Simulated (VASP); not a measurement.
# SiO2 (Cristobalite) under changes of volume

One of the cells (13.733 Å³/atom); the others are scaled copies at fixed shape and fractional positions:

```xyz
12
Lattice="4.9307 0.0000 0.0000 0.0000 4.9307 0.0000 0.0000 0.0000 6.7785" Properties=species:S:1:pos:R:3 pbc="T T T"
Si    4.0020    0.9287    5.0839
Si    3.3941    3.3941    3.3893
Si    0.9287    4.0020    1.6946
Si    1.5367    1.5367    6.7785
O     0.6307    1.1534    5.4828
O     1.3120    3.0961    0.3989
O     4.3000    3.7774    2.0935
O     3.6188    1.8347    3.7881
O     3.0961    1.3120    6.3796
O     3.7774    4.3000    4.6850
O     1.8347    3.6188    2.9904
O     1.1534    0.6307    1.2958
```

```yaml
Program: VASP 6.6.1
Functional: PBE
Dispersion: D3(BJ)
Potentials_or_basis: VASP PAW PBE potentials, release 64 (Si, O)
Cutoff: 520 eV
k_mesh: 6 × 6 × 4
Occupations: gaussian, width 0.02 eV
Spin: no spin polarisation
```

```csv
volume (Å³/atom),energy over the lowest point (meV/atom),pressure (GPa),gap on the mesh (eV),largest force (eV/Å)
13.184,?,?,?,?
13.459,3.86,3.9,5.80,0.252
13.733,0.00,0.3,5.66,0.010
14.008,2.07,-3.0,5.52,0.221
14.283,9.51,-6.0,5.37,0.429
```

Q: What does the run at 13.184 Å³/atom give?

A: Energy over the lowest point 14.29 meV/atom; pressure 7.9 GPa; gap on the mesh 5.94 eV; largest force 0.519 eV/Å.

Worked out: A Birch-Murnaghan fit of order 2 (a polynomial in V^(-2/3)) to the other rows has its minimum at 13.77 Å³/atom with B0 = V·E''(V) = 171 GPa at fixed shape and positions, which overstates the stiffness. It gives 14.29 meV/atom at 13.184 Å³/atom, against the run's 14.29, and -dE/dV = 8.1 GPa, against 7.9. A straight line through the other rows of the gap, of slope -7.22 eV per unit of ln V (its deformation potential), extrapolates to 5.95 eV, against the run's 5.94.

Energies are extrapolated to zero smearing.

Caveats: the cell was measured hot, at 340 K.

A mesh can miss the band edges.

Cost: 5 timed runs behind this (PBE+D3(BJ) equation of state; inputs of 12 atoms) needed 37 to 44 s of wall time each (median 42 s), on 4 MPI ranks of Intel Xeon Platinum 8488C (Sapphire Rapids). Launch command: `mpirun -np 4 vasp_std > vasp.out`. The hosts were shared, so the times are rough.
